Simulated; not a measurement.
The cell is the one relaxed in the Materials Project (mp-2547), not relaxed further here; entries there can be hypothetical.

A run on YbPd: DFT, LDA, all-electron LAPW, scalar-relativistic. The input:

```yaml
crystal:
  lattice:
    - [3.45284, 0.0, 0.0]
    - [0.0, 3.45284, 0.0]
    - [0.0, 0.0, 3.45284]
  atoms:
    - { symbol: Yb, position: [0.5, 0.5, 0.5] }
    - { symbol: Pd, position: [0.0, 0.0, 0.0] }
kpoints:
  mp_grid: { grid: [12, 12, 12] }
scf:
  occupations: { method: fermi_dirac, width: 0.03 }
hamiltonian:
  xc: lda
  pseudopotentials:
    kind: all_electron
    lapw: { basis_error: 0.0005, muffin_tin_radii: { Pd: 1.675, Yb: 1.675 } }
output:
  forces: true
  stress: true
  eigenvalues: true
```

Question: Can this result be used?

Answer: No. The program refused the input. The typed spheres overlap: twice 1.675 Å exceeds the shortest distance, 2.990 Å; smaller radii, or none typed, cure it. It says:
```
Error: `kind: all_electron` solves this crystal on LAPW (the input types lapw, or this build lists no dataset of some species for it), and no LAPW basis is found for it: the given muffin-tin radii of Pd and Yb, or the smallest supported ones, add up to 3.350 Å, and 2.990 Å are free between these atoms; give smaller radii, or leave one out; where each species has a listed dataset, leave lapw and dirac_shells out and run without spin–orbit coupling, or set another kind (and leave the keys of all_electron out)
```

The run behind this (2 atoms in its input) lasted 0.13 s of wall time on one thread (processor not recorded). Command: `dft run input.yaml --threads 1 --pin off --max-ram 3072MiB --backend cpu --events-out ev --progress --plain --runs-dir out`. The program was a development build.
